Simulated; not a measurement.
BP:

```
P B
1.0
     3.18832    0.00000    0.00000
    -1.59416    2.76116    0.00000
     0.00000    0.00000    5.29007
P B
2 2
Cartesian
  0.0000 1.8408 1.9816
  1.5942 0.9204 4.6267
  0.0000 1.8408 0.0022
  1.5942 0.9204 2.6472
```

Measurements of this composition are mostly on another form, of space group No. 216.

| Item | Value |
| --- | --- |
| Program | unnamed code |
| Task | relaxation of cell and atoms |
| Functional | revPBE |
| Dispersion | D4 |
| Potentials or basis | built-in PAW |
| Cutoff | 420 eV (not typed: the program's choice for these potentials) |
| k mesh | 7 × 7 × 4 |
| Occupations | fermi-dirac, width 0.05 eV |
| Spin | no spin polarisation |

At the start: volume 11.64 Å³/atom.

Q: Where does the relaxation end?

A: It ends after 8 steps and the volume is 11.17 Å³/atom (-4.1 %); space group P6_3mc (No. 186, to 0.05 Å).

Step by step:
```csv
step,energy change (eV),largest force (eV/Å),volume (Å³)
1,0.0000,0.0134,46.57
2,-0.0336,0.0028,45.52
3,-0.0425,0.0025,44.64
4,-0.0425,0.0139,44.69
5,-0.0425,0.0008,44.69
6,-0.0413,0.0008,44.69
7,-0.0413,0.0000,44.68
8,-0.0413,0.0000,44.68
```

Final structure:
```yaml
crystal:
  lattice:
    - [3.14452, 0.00000, 0.00000]
    - [-1.57226, 2.72323, 0.00000]
    - [0.00000, 0.00000, 5.21789]
  atoms:
    - { symbol: P, position: [0.33333, 0.66667, 0.37441] }
    - { symbol: P, position: [0.66667, 0.33333, 0.87441] }
    - { symbol: B, position: [0.33333, 0.66667, 0.00059] }
    - { symbol: B, position: [0.66667, 0.33333, 0.50059] }
```

Caveat: the plane-wave basis is chosen anew once the cell has moved, so the energies of steps on either side of that aren't comparable; the PAW data sets come from PBE, with cores solved anew for the run's functional, which leaves a small shift of forces and pressure.

Cost: the revPBE+D4 cell relaxation behind this (4 atoms in its input) took 11 s of wall time on 2 threads of Arm Neoverse V1, with a peak memory of 0.31 GiB. Launch command: `dft run input.yaml --threads 2 --pin off --max-ram 5632MiB --backend cpu --events-out ev --progress --plain --runs-dir out`. The host was shared, so the time is rough. The program was a development build.
